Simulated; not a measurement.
A sound run on GaIr (Pm-3m), total moment held at 0.15 μB (DFT, PBE, PAW with the program's default frozen-core files, scalar-relativistic):

```yaml
crystal:
  lattice:
    - [3.004, 0.0, 0.0]
    - [0.0, 3.004, 0.0]
    - [0.0, 0.0, 3.004]
  atoms:
    - { symbol: Ga, position: [0.0, 0.0, 0.0] }
    - { symbol: Ir, position: [0.5, 0.5, 0.5], spin: 0.15 }
magnetization:
  spin_polarized: true
  initial_magnetization: 0.15
  spin_locking: { lock_magnetization: hard }
kpoints:
  mp_grid: { grid: [11, 11, 11] }
scf:
  occupations: { method: fermi_dirac, width: 0.05 }
  lower_state_search: "off"
hamiltonian:
  xc: pbe
  pseudopotentials: { kind: paw }
output:
  forces: true
  stress: true
  eigenvalues: true
  write_density: true
  write_potential: true
  elf: true
  volumetric_format: npy
```

It converged in 10 iterations. Site moments (μB): Ga1 0.01, Ir2 0.12. Cell moment 0.15 μB. Pressure 13.23 GPa.

The input is then changed, output keys apart:

```diff
-  occupations: { method: fermi_dirac, width: 0.05 }
+  occupations: { method: gaussian, width: 0.001 }
+basis:
+  ecutrho_ratio: 4
```

Question: How does the run end?

Answer: Self-consistency was reached. Free energy -15718.9777 eV against -15718.9835 eV (not comparable, since the functional, the files or the filling changed), cell moment 0.15 μB, pressure 13.30 GPa.
```
Warning: output.stress: scf.convergence.dr2_threshold = 1e-7 eV (the SCF's general default) is looser than the 2e-10 eV advised for a printed stress (1e-10 eV for each atom of the cell: 2). What an SCF threshold leaves in a stress goes as its square root, and in the free energy as the threshold itself, and one threshold admits the most on a small cell: of the crystals measured, under no hybrid fun …
Engine: dft
Pseudopotentials: kind: paw
Pseudopotential: Ga, paw, valence charge 13, recommended cutoff 420 eV (normal), Ga.paw
Pseudopotential: Ir, paw, valence charge 17, recommended cutoff 420 eV (normal), Ir.paw
Functional definition: PBE
  parameter kappa = 0.804
  parameter beta = 0.06672455060314922
  exchange = pbe_x(kappa = kappa, mu = beta*pi^2/3)
  correlation = pbe_c(beta = beta)
Crystal: 2 atoms, lattice volume = 27.108 Å³
Basis set: ecut = 420 eV, 515 PW (Γ), exchange–correlation on 48×48×48 points (8 copies of the dense FFT grid, shifted against one another)
Bands: 20, of which v1, the nominal top of the filled ones, is band 15 counted from 1 (14 counted from 0)
Symmetry: 48 space group operations
Space group: Pm-3m (ITA 221), of the structure as read, at distance tolerance 3.0e-5 Å
Magnetic group: BNS 221.92 (UNI 1594), of the structure as read, at distance tolerance 3.0e-5 Å
k-points: 56 of 1331
Non-local potential: Ga, projectors of the file, l = 0: 2, l = 1: 2, l = 2: 3, l = 3: 1
Non-local potential: Ir, projectors of the file, l = 0: 3, l = 1: 2, l = 2: 2, l = 3: 1
PAW form: soft (Blöchl's): semilocal exchange-correlation on the pseudo side does not see the compensation charge
PAW one-centre angular grid: Ga, 590 points (default); XC on 64 Gauss nodes
[...]
  E_vpaw       = -647.138271  (= ΣTr[D̂ρ^β])
  E_aug_tail   = -0.000041  (compensation charges beyond the density's cutoff)
  E_ewald      = -3964.067916
  E_smearing   = -0.000006  (= −TS)
  E_closure    = -0.000000  (closes the sum)
  Σ components = -15718.977656   (vs F -15718.977656, Δ=0.00e0)
--- Forces (eV/Å), atoms counted from 1 ---
  atom   1  Ga    -0.00000000     0.00000000     0.00000000
  atom   2  Ir     0.00000000    -0.00000000    -0.00000000
  max |Σ_I F_I| component: 5.23e-29 eV/Å
--- Stress (GPa, compression-positive) ---
       13.297498       0.000000       0.000000
        0.000000      13.297498       0.000000
        0.000000       0.000000      13.297498
  P = ⅓ Tr σ = 13.2975 GPa (132.975 kbar)
--- Band table (eV; the first three rows and the last of 112) ---
  k-point 0 ↑: bands = ["-71.4081", "-28.3024", "-28.3024", "-28.3024", "5.4750", "5.4750", "5.7415", "5.7415", "5.7415", "8.0920", "15.8335", "15.8335", "19.6372", "19.6372", "19.6372", "24.9416", "24.9416", "24.9416", "30.6263", "33.6823"]
  k-point 1 ↑: bands = ["-71.4077", "-28.3148", "-28.3014", "-28.3014", "5.4807", "5.4953", "5.7375", "5.7375", "5.7441", "8.2600", "15.8579", "15.8776", "19.3685", "19.3685", "19.6409", "24.0738", "25.3747", "25.3747", "31.2508", "33.1601"]
  k-point 2 ↑: bands = ["-71.4066", "-28.3477", "-28.2988", "-28.2988", "5.4957", "5.5490", "5.7267", "5.7267", "5.7509", "8.7555", "15.9037", "15.9249", "18.7762", "18.7762", "19.6507", "22.5464", "26.4634", "26.4634", "31.8658", "32.0773"]
  k-point 55 ↓: bands = ["-71.3286", "-28.3418", "-28.3417", "-28.3417", "5.5874", "5.5958", "5.5958", "5.9006", "5.9006", "14.1963", "14.4437", "14.4437", "19.8342", "20.8745", "20.8745", "23.4538", "24.8103", "24.8103", "27.9813", "28.6816"]
```

Time and hardware: of two timed runs behind this (inputs of 2 atoms), the shorter needed 4 s of wall time and the longer 5.8 s, on one thread of Arm Neoverse V2. Launch command: `dft run input.yaml --threads 1 --pin off --max-ram 3072MiB --backend cpu --events-out ev --progress --plain --runs-dir out`. The hosts were shared with other jobs. The program was a development build.
